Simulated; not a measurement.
# Bi3ClO4 — 209Bi nuclear quadrupole resonance

Cell: a computed structure from the Materials Project (it need not be an observed phase), atoms as given.

Space group C2/c (No. 15); a = 19.6056, b = 5.7981, c = 5.7923 Å, β = 106.77°.

| site | Wyckoff | site symmetry | x | y | z |
| --- | --- | --- | --- | --- | --- |
| Bi1 | 8f | 1 | 0.6447 | 0.2967 | 0.4386 |
| Bi5 | 4e | 2 | 0.5000 | 0.2048 | 0.7500 |
| Cl | 4d | -1 | 0.2500 | 0.2500 | 0.5000 |
| O9 | 8f | 1 | 0.4337 | 0.0663 | 0.0071 |
| O13 | 8f | 1 | 0.9101 | 0.9588 | 0.3975 |

One atom of each set is listed; the run and its k-mesh use a cell of 16 atoms with edges of 10.22, 10.22, 5.79 Å.

Computed with an electronic-structure code: DFT, PBE, plane waves and PAW, scalar-relativistic, 420 eV cutoff, Γ-centred 4×4×4 k-points, Fermi–Dirac smearing 0.02 eV.

209Bi: I = 9/2, Q = -516.0 mb (year-2017 value). Static lattice, zero field.

Sites with a gradient: Bi1 (4 atoms; 3 O at 2.13–2.16 Å; also 2 Cl at 3.30–3.32 Å, 1 O at 3.34 Å); Bi5 (2 atoms; 4 O at 2.25–2.38 Å; also 4 O at 2.71–2.92 Å).

Q: The simulated spectrum has lines at 17.9, 18.2, 28.1, 36.1, 38.2, 44.0, 57.1, 62.6, 81.3, 101.0 MHz. Sort them into the sets that belong together, and say which site each set most likely comes from.

A: For I = 9/2 and η = 0 the lines are |C_Q|/24 times 1, 2, 3 and 4; η shifts the lowest up most. At large η the states mix, and weaker lines appear at sums of the main ones; lines under 5 % of the strongest are left out. Bi1: 44.0, 57.1, 62.6, 81.3, 101.0 MHz (|C_Q| = 511 MHz, η = 0.73). Bi5: 17.9, 18.2, 28.1, 36.1, 38.2 MHz (|C_Q| = 232 MHz, η = 0.39).

The sites follow from the calculation. At Bi1 V_zz stands upright on the plane through its three neighbours (within 12°). Like point charges on the first shell alone (each adding as 1/d³) would give the same order.

Spin–orbit coupling is left out, which by the program's warning shifts gradients at and beside heavy atoms such as Bi by some per cent, and by up to a factor of two. Newer work puts Q(²⁰⁹Bi) near −420 mb, which would lower these couplings by about a fifth.

The run took 32 s of wall time (32 s of CPU time) and 0.95 GiB at its peak, on 1 thread of Intel Xeon 6975P-C (Granite Rapids) (x86_64; 24 cores open to the job, memory cap 2.5 GiB, no GPU), a shared host with a load of 0.5 a core.
